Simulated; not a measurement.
# SnS: stress in a strained cell

Aim: deform SnS (zz strain of +1 %) and compute stress, forces and field gradients with LAPW, PAW and all-electron datasets made for the crystal.

Method: DFT PBEsol, scalar-relativistic.

## (1) The structure to begin with

The structure is cubic, space group Fm-3m (No. 225). The conventional cell has a = 5.800 Å, b = 5.800 Å, c = 5.800 Å, α = 90.00°, β = 90.00°, γ = 90.00°. Around Sn (site symmetry m-3m) lie 6 S at 2.90 Å. Around S (site symmetry m-3m) lie 6 Sn at 2.90 Å.

Structure file:

```
Sn S
1.0
     0.00000    2.90000    2.90000
     2.90000    0.00000    2.90000
     2.90000    2.90000    0.00000
Sn S
1 1
Direct
  0.50000 0.50000 0.50000
  0.00000 0.00000 0.00000
```

Atoms are numbered in the order of the input: Sn1, S2.

## (2) The deformed structure

Space group Fm-3m before, I4/mmm after.

## (3) LAPW, all electrons

Input file input.yaml:

```yaml
crystal:
  lattice:
    - [0.0, 2.9, 2.929]
    - [2.9, 0.0, 2.929]
    - [2.9, 2.9, 0.0]
  atoms:
    - { symbol: Sn, position: [0.5, 0.5, 0.5] }
    - { symbol: S, position: [0.0, 0.0, 0.0] }
kpoints:
  mp_grid: { grid: [9, 9, 9] }
  band_path:
    path:
      - [0.0, 0.0, 0.0]
      - [0.0, 0.5, 0.5]
      - [0.25, 0.75, 0.5]
      - [0.0, 0.5, 0.0]
      - [0.0, 0.0, 0.0]
      - [0.5, 0.5, 0.0]
      - [0.3725370062, 0.6274629938, 0.0]
      - [-0.3725370062, 0.3725370062, 0.0]
      - [0.0, 0.0, 0.0]
    npoints: 5
scf:
  occupations: { method: fermi_dirac, width: 0.03 }
hamiltonian:
  xc: pbesol
  pseudopotentials: { kind: all_electron, lapw: { basis_error: 0.0005 } }
output:
  forces: true
  stress: true
  eigenvalues: true
```

Started as:

```
$ dft run input.yaml --threads 1 --pin off --max-ram 3072MiB --backend cpu --events-out ev --progress --plain --runs-dir out
```

## (4) PAW with frozen cores

Input file input.yaml:

```yaml
crystal:
  lattice:
    - [0.0, 2.9, 2.929]
    - [2.9, 0.0, 2.929]
    - [2.9, 2.9, 0.0]
  atoms:
    - { symbol: Sn, position: [0.5, 0.5, 0.5] }
    - { symbol: S, position: [0.0, 0.0, 0.0] }
kpoints:
  mp_grid: { grid: [9, 9, 9] }
scf:
  occupations: { method: fermi_dirac, width: 0.03 }
hamiltonian:
  xc: pbesol
  pseudopotentials: { kind: paw }
output:
  forces: true
  stress: true
  eigenvalues: true
  efg: { contact_densities: true }
```

## (5) All-electron PAW on datasets made for the crystal

input.yaml, as its differences from that of step 4:

```diff
@@ -14,3 +14,3 @@
   xc: pbesol
-  pseudopotentials: { kind: paw }
+  pseudopotentials: { kind: all_electron, datasets: crystal }
 output:
```

(Steps that only read results are left out.)

Q: Predict the outcome of this session. Wanted: pressure; largest shear or deviatoric stress.

**Answer**, as computed:

| quantity | value |
| --- | --- |
| pressure | LAPW -2.20, PAW -2.21, crystal datasets -2.20 GPa |
| largest shear or deviatoric stress (LAPW) | 0.75 GPa |

The largest part of the stress beyond the pressure is 0.75 GPa in size, in the zz component; the atoms are carried along and not relaxed. No run of the undeformed cell stands beside it, so the pressure holds what the given cell had before the change. PAW: stress within 0.01 GPa of LAPW. Crystal datasets: stress within 0.01 GPa of LAPW.

Cost: 3 timed runs behind this (inputs of 2 atoms) took 3.2 to 11 s of wall time each, on one thread of Intel Xeon Platinum 8488C (Sapphire Rapids). The hosts were shared, and the program was a development build.
